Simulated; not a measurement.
Runs of the program on GeAs. Symmetry: I4mm, No. 107, tetragonal system. Conventional cell: a = 3.733 Å, b = 3.733 Å, c = 6.058 Å, α = 90.00°, β = 90.00°, γ = 90.00°. Around As (site symmetry 4mm) lie 5 Ge at 2.53 to 2.69 Å. Around Ge (site symmetry 4mm) lie 5 As at 2.53 to 2.69 Å. Measurements of this composition are mostly on another form, of space group No. 12.

```tsv
task	level	potentials or basis	spin	cell	k mesh	cutoff (eV)	smearing	other keys	gap on the mesh (eV)	pressure (GPa)	moment (μB)	largest force (eV/Å)
relaxation of cell and atoms	LDA	built-in PAW	SOC, no magnetisation	relaxed	10 × 10 × 10	420	fermi-dirac 0.1 eV	-	none	0.0	-	-
relaxation of the atoms	LDA	built-in PAW	collinear, ferromagnetic start	atoms relaxed from: atoms moved at random, drawn with an rms of 0.15 Å	6 × 6 × 8	420	gaussian 0.02 eV	-	none	-5.2	0.00	0.01
single point	PBE	built-in PAW	off	as given	10 × 10 × 10	420	fermi-dirac 0.05 eV	-	none	-0.1	-	0.02
Wannier functions	PBE+D3(BJ)	JTH PAW	off	volume scaled by 0.92	10 × 10 × 10	1350	fermi-dirac 0.025 eV	kpoints.mp_grid.shift = [0.5, 0.5, 0.5]; …	none	-	-	-
single point	PBE	built-in PAW	off	atoms moved at random, drawn with an rms of 0.05 Å	10 × 10 × 10	420	fermi-dirac 0.05 eV	-	none	-0.2	-	0.21
electron localisation function	PBE+D3(BJ)-ATM	built-in PAW	collinear, random start	as given	10 × 10 × 10	420	fermi-dirac 0.15 eV	magnetization = spin_polarized True	none	(a)	0.00	0.02
```

Task: Fill in the values left out.

Result: (a) -2.6.

Caveats: the PAW data sets come from PBE, with cores solved anew for the run's functional, which leaves a small shift of forces and pressure (some runs); the starting moments weren't kept (some runs); pairwise dispersion overbinds metals, which lowers pressure and volume (some runs); the plane-wave basis is chosen anew once the cell has moved, so the energies of steps on either side of that aren't comparable (some runs); the thresholds are loose for stress (some runs); some levels weren't fully converged (some runs).

A k mesh can miss the band edges, and rows without SOC leave out spin-orbit coupling on As, Ge.

A gap of «none» marks a metal or a gap under the smearing width.

Cost: 6 timed runs behind this (inputs of 2 atoms) took 8.7 s to 1.7 min of wall time each (median 36 s), on one thread of Intel Xeon at 2.3 GHz or Intel Xeon at 2.6 GHz (Ice Lake). For example: PBE single point (2 runs), 8.7 to 23 s each; LDA relaxation, 78 s; LDA cell relaxation with spin-orbit coupling, 1.7 min. Launch command of the longest: `dft run input.yaml --threads 1 --pin off --max-ram 2560MiB --backend cpu --events-out ev --progress --plain --runs-dir out`. The times give a sense of scale, and aren't a controlled comparison. The hosts were shared, and the program was a development build.
